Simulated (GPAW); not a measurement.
Crystal: SnS2 (Berndtite-2T).

```
CELL_PARAMETERS angstrom
3.63900 0.00000 0.00000
-1.81950 3.15147 0.00000
0.00000 0.00000 5.86800
ATOMIC_POSITIONS crystal
Sn 0.00000 0.00000 0.00000
S 0.66667 0.33333 0.75000
S 0.33333 0.66667 0.25000
```

Base run:

```yaml
Program: GPAW 26.7.0
Functional: OLYP
Potentials_or_basis: PAW data sets generated in the run's folder for this functional
Cutoff: 600 eV
Basis: pw
k_mesh: 6 × 6 × 3
Occupations: fermi-dirac, width 0.05 eV
Spin: spin-orbit coupling, no magnetisation
```

Its results: band gap on the k mesh 1.64 eV, indirect (least direct gap 2.19 eV); pressure 4.7 GPa; largest force 0.143 eV/Å.

The run is repeated on the same cell with these changes: functional from OLYP to BLYP; band points from 100 to 80. What comes out?

Band gap on the k mesh 1.41 eV, indirect (least direct gap 1.88 eV); pressure 8.3 GPa; largest force 0.455 eV/Å.

Caveats: spin-orbit coupling was added after a scalar SCF, so levels and gaps hold it while energy, forces, pressure and moments don't; this program's spin-orbit splittings come out too wide for heavy elements; this functional lacks dispersion, which binds the layers, so the pressure and a relaxed spacing across them are unreliable.

Wall time of the runs with 3 atoms in the input: OLYP band structure, 69 s on one thread of Intel Xeon Platinum 8488C (Sapphire Rapids); BLYP band structure, 91 s on one thread of Arm Neoverse V1. Each time covers all that its run computed. The hosts were shared, so the times are rough.
